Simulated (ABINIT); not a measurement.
# In2Au (Fm-3m) in ABINIT: convergence with k mesh

Aim: find how far k mesh must go before the results for In2Au settle, at PBEsol. This setting moves, with any that are tied to it; all else stays.

Everything below comes from runs of ABINIT 10.8.3 (patched build). Logs are shortened: lines on timing, memory, paths and dates and some standing lists are left out, and cuts for length are marked. The log counts tension as positive stress, the text compression.

### Step 1. The crystal as given

The structure is cubic, space group Fm-3m (No. 225). Conventional cell: a = 6.502 Å, b = 6.502 Å, c = 6.502 Å, α = 90.00°, β = 90.00°, γ = 90.00°. Au (site symmetry m-3m) has 8 In at 2.82 Å as nearest neighbours. In (site symmetry -43m) is surrounded by 4 Au at 2.82 Å.

### Step 2. With k mesh 1 × 1 × 1

run.abi reads:

```
pp_dirpath "./"
pseudos "Au.GGA_PBE-JTH.xml, In.GGA_PBE-JTH_sp.xml"

acell 3*1.0
rprim
     0.0000000000     6.1434996312     6.1434996312
     6.1434996312     0.0000000000     6.1434996312
     6.1434996312     6.1434996312     0.0000000000
ntypat 2
znucl 79 49
natom 3
typat 1 2 2
xcart
     0.0000000000     0.0000000000     0.0000000000
     9.2152494467     9.2152494467     9.2152494467
     3.0717498156     3.0717498156     3.0717498156

ecut 22.0
pawecutdg 44.0
pawxcdev 0

kptopt 1
ngkpt 1 1 1
nshiftk 1
shiftk 0.0 0.0 0.0

ixc -116133

nband 13
occopt 6
tsmear 0.1 eV

nstep 100
tolvrs 1.0e-9

iomode 3
prtwf 0
prtden 0
prteig 0
prtebands 0
enunit 2
```

Potentials or basis: JTH PAW PBE v2.0 sp.

Launch:

```sh
abinit run.abi > log 2>&1
```

It took 16 s on 1 thread of Intel Xeon 6975P-C (Granite Rapids), shared host; peak memory 0.15 GiB.

The run converged. Its results:

```yaml
Free_energy: -1025.9527 eV
Pressure: 56.1 GPa
Band_gap_on_the_k_mesh: none (metal or under the smearing width)
```

### Step 3. With k mesh 2 × 2 × 2

Changes to run.abi since step 2:

```diff
@@ -22,3 +22,3 @@
 kptopt 1
-ngkpt 1 1 1
+ngkpt 2 2 2
 nshiftk 1
```

Potentials or basis: JTH PAW PBE v2.0 sp.

Launch:

```sh
abinit run.abi > log 2>&1
```

Wall time 15 s (1 thread of Intel Xeon 6975P-C (Granite Rapids), shared host); peak memory 0.15 GiB.

Results (log left out):

| Item | Value |
| --- | --- |
| Free energy | -1043.3976 eV |
| Pressure | 7.7 GPa |
| Band gap on the k mesh | none (metal or under the smearing width) |

### Step 4. With k mesh 3 × 3 × 3

Changes to run.abi since step 3:

```diff
@@ -22,3 +22,3 @@
 kptopt 1
-ngkpt 2 2 2
+ngkpt 3 3 3
 nshiftk 1
```

Launch:

```sh
abinit run.abi > log 2>&1
```

It took 24 s on 1 thread of Intel Xeon 6975P-C (Granite Rapids), shared host; peak memory 0.15 GiB.

It converged, with:

```yaml
Free_energy: -1044.7513 eV
Pressure: 1.9 GPa
Band_gap_on_the_k_mesh: none (metal or under the smearing width)
```

### Step 5. With k mesh 4 × 4 × 4

Changes to run.abi since step 4:

```diff
@@ -22,3 +22,3 @@
 kptopt 1
-ngkpt 3 3 3
+ngkpt 4 4 4
 nshiftk 1
```

Launch:

```sh
abinit run.abi > log 2>&1
```

Wall time 30 s (1 thread of Intel Xeon 6975P-C (Granite Rapids), shared host); peak memory 0.16 GiB.

It converged, with:

| Item | Value |
| --- | --- |
| Free energy | -1044.8632 eV |
| Pressure | 1.8 GPa |
| Band gap on the k mesh | none (metal or under the smearing width) |

### Step 6. With k mesh 5 × 5 × 5

Changes to run.abi since step 5:

```diff
@@ -22,3 +22,3 @@
 kptopt 1
-ngkpt 4 4 4
+ngkpt 5 5 5
 nshiftk 1
```

Potentials or basis: JTH PAW PBE v2.0 sp.

Launch:

```sh
abinit run.abi > log 2>&1
```

Wall time 53 s (1 thread of Intel Xeon 6975P-C (Granite Rapids), shared host); peak memory 0.16 GiB.

The run converged. Its results:

```yaml
Free_energy: -1044.8621 eV
Pressure: 1.9 GPa
Band_gap_on_the_k_mesh: none (metal or under the smearing width)
```

### Step 7. With k mesh 6 × 6 × 6

Changes to run.abi since step 6:

```diff
@@ -22,3 +22,3 @@
 kptopt 1
-ngkpt 5 5 5
+ngkpt 6 6 6
 nshiftk 1
```

Launch:

```sh
abinit run.abi > log 2>&1
```

Wall time 47 s (1 thread of Intel Xeon 6975P-C (Granite Rapids), shared host); peak memory 0.16 GiB.

Results (log left out):

```yaml
Free_energy: -1044.8892 eV
Pressure: 2.3 GPa
Band_gap_on_the_k_mesh: none (metal or under the smearing width)
```

### Step 8. With k mesh 7 × 7 × 7

Changes to run.abi since step 7:

```diff
@@ -22,3 +22,3 @@
 kptopt 1
-ngkpt 6 6 6
+ngkpt 7 7 7
 nshiftk 1
```

Launch:

```sh
abinit run.abi > log 2>&1
```

Wall time 50 s (1 thread of Intel Xeon 6975P-C (Granite Rapids), shared host); peak memory 0.17 GiB.

It converged, with:

```
Free energy            : -1044.8677 eV
Pressure               : 2.1 GPa
Band gap on the k mesh : none (metal or under the smearing width)
```

### Step 9. With k mesh 9 × 9 × 9

Changes to run.abi since step 8:

```diff
@@ -22,3 +22,3 @@
 kptopt 1
-ngkpt 7 7 7
+ngkpt 9 9 9
 nshiftk 1
```

Potentials or basis: JTH PAW PBE v2.0 sp.

Launch:

```sh
abinit run.abi > log 2>&1
```

Wall time 74 s (1 thread of Intel Xeon 6975P-C (Granite Rapids), shared host); peak memory 0.19 GiB.

The run converged. Its results:

- Free energy: -1044.8774 eV
- Pressure: 2.2 GPa
- Band gap on the k mesh: none (metal or under the smearing width)

### Step 10. With k mesh 10 × 10 × 10

Changes to run.abi since step 9:

```diff
@@ -22,3 +22,3 @@
 kptopt 1
-ngkpt 9 9 9
+ngkpt 10 10 10
 nshiftk 1
```

Potentials or basis: JTH PAW PBE v2.0 sp.

Launch:

```sh
abinit run.abi > log 2>&1
```

run.abo:

```text
.Version 10.8.3 of ABINIT
 Symmetries : space group Fm -3 m (#225); Bravais cF (face-center cubic)
================================================================================
 Values of the parameters that define the memory need of the present run
     intxc =       0    ionmov =       0      iscf =      17    lmnmax =      18
     lnmax =       6     mgfft =      40  mpssoang =       3    mqgrid =    3001
     natom =       3  nloc_mem =       2    nspden =       1   nspinor =       1
    nsppol =       1      nsym =      48    n1xccc =       1    ntypat =       2
    occopt =       6   xclevel =       2
       mpw =        2301          nfft =       64000          nkpt =          47
 PAW method is used; the additional fine FFT grid is defined by:
   mgfftf=        54    nfftf =    157464
================================================================================
================================================================================

--------------------------------------------------------------------------------
------------- Echo of variables that govern the present computation ------------
--------------------------------------------------------------------------------
 -outvars: echo values of preprocessed input variables --------
            acell      1.0000000000E+00  1.0000000000E+00  1.0000000000E+00 Bohr
              amu      1.96966540E+02  1.14820000E+02
             ecut      2.20000000E+01 Hartree
           enunit           2
              ixc     -116133
         kptrlatt       10    0    0      0   10    0      0    0   10
          kptrlen      8.68822050E+01
            natom           3
            nband          13
            ngfft          40      40      40
          ngfftdg          54      54      54
             nkpt          47
            nstep         100
             nsym          48
           ntypat           2
           occopt           6
        pawecutdg      4.40000000E+01 Hartree
         pawxcdev           0
           prtden           0
        prtebands           0
           prteig           0
            prtwf           0
            rprim      0.0000000000E+00  6.1434996312E+00  6.1434996312E+00
                       6.1434996312E+00  0.0000000000E+00  6.1434996312E+00
                       6.1434996312E+00  6.1434996312E+00  0.0000000000E+00
          spgroup         225
           tolvrs      1.00000000E-09
           tsmear      3.67493222E-03 Hartree
            typat      1  2  2
           useylm           1
           xangst      0.0000000000E+00  0.0000000000E+00  0.0000000000E+00
                       4.8764999967E+00  4.8764999967E+00  4.8764999967E+00
                       1.6254999989E+00  1.6254999989E+00  1.6254999989E+00
            xcart      0.0000000000E+00  0.0000000000E+00  0.0000000000E+00
                       9.2152494468E+00  9.2152494468E+00  9.2152494468E+00
                       3.0717498156E+00  3.0717498156E+00  3.0717498156E+00
             xred      0.0000000000E+00  0.0000000000E+00  0.0000000000E+00
                       7.5000000000E-01  7.5000000000E-01  7.5000000000E-01
                       2.5000000000E-01  2.5000000000E-01  2.5000000000E-01
            znucl       79.00000   49.00000

================================================================================

 chkinp: Checking input parameters for consistency.

================================================================================
== DATASET  1 ==================================================================

--- !DatasetInfo
iteration_state: {dtset: 1, }
dimensions: {natom: 3, nkpt: 47, mband: 13, nsppol: 1, nspinor: 1, nspden: 1, mpw: 2301, }
cutoff_energies: {ecut:  22.0, pawecutdg:  44.0, }
electrons: {nelect:   1.70000000E+01, charge:   0.00000000E+00, occopt:   6.00000000E+00, tsmear:   3.67493222E-03, }
meta: {optdriver: 0, ionmov: 0, optcell: 0, iscf: 17, paral_kgb: 0, }
...

 Real(R)+Recip(G) space primitive vectors, cartesian coordinates (Bohr,Bohr^-1):
 R(1)=  0.0000000  6.1434996  6.1434996  G(1)= -0.0813868  0.0813868  0.0813868
[... 120 lines left out ...]
 reduced coordinates (array xred) for    3 atoms
       0.000000000000      0.000000000000      0.000000000000
       0.750000000000      0.750000000000      0.750000000000
       0.250000000000      0.250000000000      0.250000000000
 rms dE/dt=  5.7823E-30; max dE/dt=  1.0518E-29; dE/dt below (all hartree)
    1       0.000000000000      0.000000000000      0.000000000000
    2      -0.000000000000     -0.000000000000      0.000000000000
    3      -0.000000000000     -0.000000000000      0.000000000000

 cartesian coordinates (angstrom) at end:
    1      0.00000000000000     0.00000000000000     0.00000000000000
    2      4.87649999672476     4.87649999672476     4.87649999672476
    3      1.62549999890826     1.62549999890826     1.62549999890826

 cartesian forces (hartree/bohr) at end:
    1      0.00000000000000     0.00000000000000    -0.00000000000000
    2     -0.00000000000000     0.00000000000000     0.00000000000000
    3     -0.00000000000000    -0.00000000000000     0.00000000000000
 frms,max,avg= 5.3738095E-31 1.0272463E-30   0.000E+00  0.000E+00  0.000E+00 h/b

 cartesian forces (eV/Angstrom) at end:
    1      0.00000000000000     0.00000000000000    -0.00000000000000
    2     -0.00000000000000     0.00000000000000     0.00000000000000
    3     -0.00000000000000    -0.00000000000000     0.00000000000000
 frms,max,avg= 2.7633240E-29 5.2823128E-29   0.000E+00  0.000E+00  0.000E+00 e/A
 length scales=  1.000000000000  1.000000000000  1.000000000000 bohr
              =  0.529177210544  0.529177210544  0.529177210544 angstroms
 Fermi (or HOMO) energy (hartree) =   0.08390   Average Vxc (hartree)=  -0.38164
 Eigenvalues (hartree) for nkpt=  47  k points:
 kpt#   1, nband= 13, wtk=  0.00100, kpt=  0.0000  0.0000  0.0000 (reduced coord)
  -0.28538   -0.12398   -0.12398   -0.12398   -0.09251   -0.09251    0.09804    0.19983
   0.19983    0.19983    0.22343    0.22343    0.22343
      occupation numbers for kpt#   1
   2.00000    2.00000    2.00000    2.00000    2.00000    2.00000   -0.00000    0.00000
   0.00000    0.00000    0.00000    0.00000    0.00000
 prteigrs : prtvol=0 or 1, do not print more k-points.

 Fermi (or HOMO) energy (eV) =   2.28298   Average Vxc (eV)= -10.38497
 Eigenvalues (   eV  ) for nkpt=  47  k points:
 kpt#   1, nband= 13, wtk=  0.00100, kpt=  0.0000  0.0000  0.0000 (reduced coord)
  -7.76566   -3.37357   -3.37357   -3.37357   -2.51722   -2.51722    2.66792    5.43776
   5.43776    5.43776    6.07976    6.07976    6.07976
 prteigrs : prtvol=0 or 1, do not print more k-points.

--- !EnergyTerms
iteration_state     : {dtset: 1, }
comment             : Components of total free energy in Hartree
kinetic             :  1.01162268790019E+01
hartree             :  1.00883924278594E+01
xc                  : -1.04882142274092E+01
Ewald energy        : -3.10395789884576E+01
psp_core            :  3.35692165032425E+00
local_psp           : -2.88662630430511E+01
PAW spherical_terms :  8.43389775872515E+00
internal            : -3.83986175430073E+01
'-kT*entropy'       : -4.50649292521437E-05
total_energy        : -3.83986626079365E+01
total_energy_eV     : -1.04488083955367E+03
...

--- !EnergyTermsDC
iteration_state     : {dtset: 1, }
comment             : '"Double-counting" decomposition of free energy'
band_energy         : -1.55218553448240E+00
Ewald energy        : -3.10395789884576E+01
psp_core            :  3.35692165032425E+00
xc_dc               : -1.42586025165181E+01
PAW spherical_terms :  5.09480381696188E+00
internal            : -3.83986415721720E+01
'-kT*entropy'       : -4.50649292521437E-05
total_energy_dc     : -3.83986866371012E+01
total_energy_dc_eV  : -1.04488149342055E+03
...

--- !EnergyTermsWithPAWCore
iteration_state     : {dtset: 1, }
comment             : 'Components of total free energy, including PAW core contributions'
Total energy        : -3.07649957911748E+04
Total energy DC     : -3.07649958152040E+04
Total energy (eV)   : -8.37158183329638E+05
Total energy DC (eV): -8.37158183983505E+05
...

 Cartesian components of stress tensor (hartree/bohr^3)
  sigma(1 1)= -6.12872964E-05  sigma(3 2)=  0.00000000E+00
  sigma(2 2)= -6.12872964E-05  sigma(3 1)=  0.00000000E+00
  sigma(3 3)= -6.12872964E-05  sigma(2 1)=  0.00000000E+00

-Cartesian components of stress tensor (GPa)         [Pressure=  1.8031E+00 GPa]
- sigma(1 1)= -1.80313451E+00  sigma(3 2)=  0.00000000E+00
- sigma(2 2)= -1.80313451E+00  sigma(3 1)=  0.00000000E+00
- sigma(3 3)= -1.80313451E+00  sigma(2 1)=  0.00000000E+00

== END DATASET(S) ==============================================================
================================================================================

 -outvars: echo values of variables after computation  --------
            acell      1.0000000000E+00  1.0000000000E+00  1.0000000000E+00 Bohr
           etotal     -3.8398686637E+01
            fcart      6.8483086412E-31  1.1413847735E-31 -1.0272462962E-30
                      -1.7120771603E-31  2.8534619338E-31  5.1362314809E-31
                      -5.1362314809E-31 -3.9948467074E-31  5.1362314809E-31
            rprim      0.0000000000E+00  6.1434996312E+00  6.1434996312E+00
                       6.1434996312E+00  0.0000000000E+00  6.1434996312E+00
                       6.1434996312E+00  6.1434996312E+00  0.0000000000E+00
           strten     -6.1287296414E-05 -6.1287296414E-05 -6.1287296414E-05
                       0.0000000000E+00  0.0000000000E+00  0.0000000000E+00
           xangst      0.0000000000E+00  0.0000000000E+00  0.0000000000E+00
                       4.8764999967E+00  4.8764999967E+00  4.8764999967E+00
                       1.6254999989E+00  1.6254999989E+00  1.6254999989E+00
             xred      0.0000000000E+00  0.0000000000E+00  0.0000000000E+00
                       7.5000000000E-01  7.5000000000E-01  7.5000000000E-01
                       2.5000000000E-01  2.5000000000E-01  2.5000000000E-01
 Calculation completed.
```

Wall time 87 s (1 thread of Intel Xeon 6975P-C (Granite Rapids), shared host); peak memory 0.2 GiB.

Results:

| Quantity | Value |
| --- | --- |
| Free energy | -1044.8815 eV |
| Pressure | 1.8 GPa |
| Band gap on the k mesh | none (metal or under the smearing width) |

### Step 11. Result

```csv
k mesh,energy less the tightest run (meV/atom),pressure (GPa),SCF cycles,CPU time (s),peak memory (GiB)
1 × 1 × 1,6309.60,56.14,23,16,0.15
2 × 2 × 2,494.64,7.74,20,15,0.15
3 × 3 × 3,43.40,1.90,28,24,0.15
4 × 4 × 4,6.11,1.78,29,30,0.16
5 × 5 × 5,6.45,1.93,45,53,0.16
6 × 6 × 6,-2.58,2.30,32,47,0.16
7 × 7 × 7,4.59,2.08,28,49,0.17
9 × 9 × 9,1.37,2.18,28,74,0.19
10 × 10 × 10,0.00,1.80,26,87,0.2
```

Not settled before the last step: the energy (to 1 meV/atom), the pressure (to 0.1 GPa). Meshes of other sizes hit other points, so gaps and Fermi surfaces needn't settle smoothly. The tightest run that finished is the yardstick and may itself not be fully converged.

Caveats: the PAW data sets were made with another functional, which shifts forces and pressure a little; this set keeps more shells in the core, which shifts pressures and gaps; the atomic spheres overlap.
